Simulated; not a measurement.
## HfH2: equation of state with PBE

HfH2:

```
Hf H
1.0
    -1.73900    1.73900    2.18050
     1.73900   -1.73900    2.18050
     1.73900    1.73900   -2.18050
Hf H
1 2
Direct
  0.00000 0.00000 0.00000
  0.25000 0.75000 0.50000
  0.75000 0.25000 0.50000
```

| Quantity | Value |
| --- | --- |
| Program | unnamed code |
| Task | equation of state |
| Functional | PBE |
| Potentials or basis | all-electron LAPW, scalar-relativistic |
| Basis error allowed | 0.001 eV/atom |
| k mesh | 11 × 11 × 11 |
| Occupations | fermi-dirac, width 0.05 eV |
| Spin | no spin polarisation |

* Equilibrium volume: 8.76 Å³/atom
* Bulk modulus at fixed shape and positions: 146 GPa
* Pressure derivative of the bulk modulus: 3.9

Energy against volume, from the lowest point:
| volume (Å³/atom) | energy (meV/atom) |
| --- | --- |
| 8.265 | 14.25 |
| 8.440 | 5.75 |
| 8.616 | 1.12 |
| 8.792 | 0.00 |
| 8.968 | 2.05 |
| 9.144 | 6.98 |
| 9.320 | 14.51 |

All runs of the series together: 3.9 min on 2 threads of Intel(R) Xeon(R) Processor @ 2.50GHz (Skylake/Cascade Lake), with other jobs on the host.

Caveat: the cell was scaled at fixed shape and fractional positions, which overstates the stiffness of a crystal with free parameters, most of all of layers and chains. Spin-orbit coupling is left out, which matters for the levels of Hf.
